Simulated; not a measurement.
Zn-67 nuclear quadrupole resonance in Zn3P2

Cell: a Materials Project structure (computed, not necessarily an observed phase), atoms as given.

Space group Ia-3 (No. 206); a = 11.3394 Å.

```csv
site,Wyckoff,site symmetry,x,y,z
Zn,48e,1,0.1092,0.3560,0.1189
P25,8a,.-3.,0.0000,0.5000,0.0000
P29,24d,2..,0.7500,0.2590,0.5000
```

One atom of each set is listed; the run and its k-mesh use a cell of 40 atoms with edges of 9.82, 9.82, 9.82 Å.

The numbers come from a DFT calculation (r2SCAN, plane waves and PAW, scalar-relativistic, 500 eV cutoff, Γ-centred 4×4×4 k-points, Fermi–Dirac smearing 0.02 eV).

Zn-67: I = 5/2, Q = 122.0 mb (year-2017 value). Static lattice, zero field.

Problem. The simulated lines lie at 4.36, 5.69, 10.0 MHz. What are |C_Q|, η and |V_zz| at Zn?

Solution. For I = 5/2 and η = 0 the lines are 3|C_Q|/20 and twice that; η pulls their ratio below 2. At large η the states mix, and weaker lines appear at sums of the main ones; lines under 5 % of the strongest are left out. Here |C_Q| = 20.4 MHz, η = 0.69 and |V_zz| = 6.92 × 10²¹ V/m². The calculation gives V_zz positive; the lines don't show the sign. The site has 4 P at 2.35–2.67 Å.

With these PAW files V_zz is typically within 2 to 3 % of all-electron values, but misses above 10 % occur on Zn.

The run took 6.7 min of wall time (6.7 min of CPU time) and 2.6 GiB at its peak, on 1 thread of Arm Neoverse V1 (aarch64; 8 cores open to the job, memory cap 3.0 GiB, no GPU), a shared host with a load of 0.8 a core.
